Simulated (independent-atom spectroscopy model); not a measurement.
k-ratios are calculated against notional pure-element standards by Monte Carlo with 8000 tracks; absorption is included, secondary fluorescence is not, and H to Be give no line.

Q: At 20 keV and take-off angle 52.5° a compound of density 6.41 g/cm³ gives the k-ratios Y Lα 0.263, Ni Kα 0.440, P Kα 0.187. It holds only these elements. What is its simplest formula?

A: The composition follows by iterating the matrix correction: YNi₂P₂, with mass fractions Y 33.1 %, Ni 43.8 %, P 23.1 %. The matrix corrections, mass fraction over k-ratio, are Y 1.26, Ni 0.99, P 1.24; the escaping fractions of the generated X-rays are Y 0.65, Ni 0.97, P 0.68.

Run: 1.1 s of CPU time on 1 thread of Intel(R) Xeon(R) Processor @ 2.60GHz (shared host), peak memory 0.87 GiB. The time includes the standards where they had not yet been cached.
